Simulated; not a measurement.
ZrN, DFT, PBE, all-electron LAPW, scalar-relativistic, run on 1 thread of Arm Neoverse V2 on a shared host.

The cell is COD entry 4303945, as deposited and not checked against the literature; nothing was relaxed. The listed cell was then made from it by scaling, straining or moving an atom.

Command: `dft run input.yaml --threads 1 --pin off --max-ram 3072MiB --backend cpu --events-out ev --progress --plain --runs-dir out`

```yaml
crystal:
  lattice:
    - [-0.0456846, 2.2613877, 2.2613877]
    - [2.2613877, -0.0456846, 2.2613877]
    - [2.2613877, 2.2613877, -0.0456846]
  atoms:
    - { symbol: Zr, position: [0.0, 0.0, 0.0] }
    - { symbol: "N", position: [0.5, 0.5, 0.5] }
kpoints:
  mp_grid: { grid: [9, 9, 9] }
  band_path:
    path:
      - [0.0, 0.0, 0.0]
      - [0.5, 0.5, 0.5]
      - [0.2551801333, 0.5, 0.7448198667]
      - [-0.2551801333, 0.2551801333, 0.5]
      - [0.0, 0.0, 0.5]
      - [0.0, 0.0, 0.0]
      - [-0.3775900666, 0.0, 0.3775900666]
      - [0.0, 0.3775900666, 0.6224099334]
      - [0.0, 0.5, 0.5]
    npoints: 5
scf:
  occupations: { method: fermi_dirac, width: 0.01 }
hamiltonian:
  xc: pbe
  pseudopotentials: { kind: all_electron, lapw: { basis_error: 0.00025 } }
output:
  forces: true
  stress: true
  eigenvalues: true
```

How large is the problem that the program sets up?

85 irreducible k-points, 331 plane waves at Γ, 23 bands.

Estimate the wall time and the peak memory.

19 s of wall time for 8 SCF iterations, with a peak of 0.41 GiB. Times on shared machines scatter by tens of per cent.
